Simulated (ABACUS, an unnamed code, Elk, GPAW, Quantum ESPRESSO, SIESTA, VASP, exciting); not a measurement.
PbS: 9 runs at one level of theory

```
Pb S
1.0
     0.00000    2.96575    2.96575
     2.96575    0.00000    2.96575
     2.96575    2.96575    0.00000
Pb S
1 1
Direct
  0.00000 0.00000 0.00000
  0.50000 0.50000 0.50000
```

Alike in all runs: task equation of state; functional PBE; k mesh 8 × 8 × 8; occupations fermi-dirac, width 0.05 eV; no spin polarisation; no spin-orbit coupling.

| program and potentials | plane-wave cutoff (eV) | notes | equilibrium volume (Å³/atom) | bulk modulus (GPa) |
| --- | --- | --- | --- | --- |
| SIESTA, files PseudoDojo sr-pbe-0.4.1-standard, DZP (energy shift 0.003 Ry; two zetas on semicore shells) | - | atomic basis | 27.47 | 53.0 |
| Elk, all-electron APW+lo, large basis | - | - | 27.14 | 53.0 |
| exciting, all-electron LAPW+lo, shipped species files, valence relativity iora* | - | - | 27.12 | 51.3 |
| GPAW, GPAW PAW data sets (gpaw-data 1.2.1) | 600 | - | 27.03 | 53.1 |
| Quantum ESPRESSO, SSSP 1.3 efficiency PBE | 748 | - | 27.13 | 53.1 |
| VASP, PBE PAW files Pb_d, S, 520 eV | 520 | - | 27.12 | 53.0 |
| unnamed code, unnamed-code PAW (earlier soft set) | 420 | - | 27.12 | 53.0 |
| unnamed code, all-electron LAPW, scalar-relativistic | - | - | 27.12 | 53.0 |
| ABACUS, PseudoDojo NC SR 0.4.1 PBE standard, plane waves | 857 | - | 27.12 | 53.0 |

The equilibrium volume spans 27.03 (GPAW, GPAW PAW data sets (gpaw-data 1.2.1)) to 27.47 Å³/atom (SIESTA, files PseudoDojo sr-pbe-0.4.1-standard, DZP (energy shift 0.003 Ry; two zetas on semicore shells)), with all-electron results at 27.12 to 27.14. The bulk modulus spans 51.3 (exciting, all-electron LAPW+lo, shipped species files, valence relativity iora*) to 53.1 GPa (GPAW, GPAW PAW data sets (gpaw-data 1.2.1)), with all-electron results at 51.3 to 53.0. Rows in atomic bases carry the error of their basis and grid, which can be large.

The functional is the same throughout but for its coding, so the spread measures potentials, basis and numerics; runs on potential files found faulty are left out.

Timing (inputs of 2 atoms): PBE equation of state in the unnamed code (2 runs), 7.6 to 63 s each on one thread. The hosts were shared with other jobs. The unnamed code was a development build. The version of Quantum ESPRESSO was 7.5.
